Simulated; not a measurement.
# Varying the input for NbIr

All trials start from this input:

```yaml
crystal:
  lattice:
    - [2.848, 0.0, 0.0]
    - [0.0, 2.848, 0.0]
    - [0.0, 0.0, 3.863]
  atoms:
    - { symbol: Nb, position: [0.5, 0.5, 0.5] }
    - { symbol: Ir, position: [0.0, 0.0, 0.0] }
basis:
  ecutwfc: 420
kpoints:
  mp_grid: { grid: [6, 6, 4] }
hamiltonian:
  xc: pbe
scf:
  occupations: { method: gaussian, width: 0.1 }
output:
  forces: true
  stress: true
  eigenvalues: true
```

Command:

```bash
dft run input.yaml --threads 1 --pin off --max-ram 1331MiB --backend cpu --events-out ev --progress --plain --runs-dir out
```

The run converges in 6 SCF iterations on 30 irreducible k-points: pressure 7.58 GPa, no gap.

These settings were drawn at random to show what each does; none of the numbers is a converged property of the crystal. Each trial's input is given as a difference from the reference's; energies are extrapolated to zero smearing where there is one, and pressure is positive in compression.

Trial 1 (strained):

```diff
 crystal:
   lattice:
-    - [2.848, 0.0, 0.0]
-    - [0.0, 2.848, 0.0]
-    - [0.0, 0.0, 3.863]
+    - [3.1099252657, 0.1018369017, -0.0435959612]
+    - [0.1018369017, 2.4088687816, -0.2651316059]
+    - [-0.0591331454, -0.3596219781, 3.7434503229]
 basis:
-  ecutwfc: 420
+  ecutwfc: 440
```

The run converges in 6 SCF iterations on 76 irreducible k-points: energy 1.15 eV per atom above the reference, pressure 77.21 GPa, no gap.

Trial 2:

```diff
 kpoints:
-  mp_grid: { grid: [6, 6, 4] }
+  mp_grid: { grid: [2, 2, 2] }
 scf:
+  n_extra_bands: 30
+  mixing:
+    algorithm: msr1
+    preconditioner: kerker_dos
+    globalisation: backtrack
+  initial_density: { chi_scale: 0, normalization: atom }
+  max_iter: 71
```

The program refuses the input:

```text
Error: inconsistent input (scf.mixing.globalisation, scf.mixing.algorithm): a globalisation arm cannot compose with algorithm: msr1 — msr1 already controls and certifies its own steps through its trust region, and a second step-length controller rescaling those steps invalidates its predictive record …
```

Next try, with these keys changed back:

```diff
 scf:
-  mixing:
-    algorithm: msr1
-    preconditioner: kerker_dos
-    globalisation: backtrack
-  initial_density: { chi_scale: 0, normalization: atom }
```

The run converges in 6 SCF iterations on 6 irreducible k-points: energy 139 meV per atom above the reference, pressure 1.39 GPa, no gap.

Trial 3:

```diff
 kpoints:
-  mp_grid: { grid: [6, 6, 4] }
+  mp_grid: { grid: [1, 1, 2] }
 output:
+  optics: { e_range: [0, 10], sigma: 0.2 }
```

The run converges in 8 SCF iterations on 2 irreducible k-points: energy 1.18 eV per atom below the reference, pressure 28.26 GPa. It warns that optics were asked on partly filled bands.

Trial 4:

```diff
 basis:
+  ecutrho_ratio: 4
 hamiltonian:
-  xc: pbe
+  xc: pbesol
```

The run converges in 6 SCF iterations on 30 irreducible k-points: pressure -1.06 GPa, no gap.

Trial 5:

```diff
 basis:
-  ecutwfc: 420
+  ecutwfc: "17 Ha"
```

The run converges in 6 SCF iterations on 30 irreducible k-points: energy 0.91 meV per atom below the reference, pressure 7.57 GPa, no gap.

Trial 6:

```diff
 basis:
-  ecutwfc: 420
+  ecutwfc: 260
 kpoints:
-  mp_grid: { grid: [6, 6, 4] }
+  mp_grid: { grid: [2, 2, 2], shift: [0.25, 0.25, 0.25] }
 hamiltonian:
-  xc: pbe
+  xc: lda
 scf:
+  mixing: { algorithm: anderson, beta: 0.9 }
+  max_iter: 68
```

The run converges in 9 SCF iterations on 6 irreducible k-points: pressure -4.56 GPa, no gap. It warns that the cutoff lies under the recommended one, 420 eV for these potentials; that the mesh lowers the symmetry.

Wall-clock times with 2 atoms in the input, where recorded: LDA single point, 1.5 s; PBEsol single point, 2.8 s; PBE single point (5 runs), 1.8 to 20 s each. They ran on one thread (processor not recorded). This isn't a like-for-like benchmark. The program was a development build.
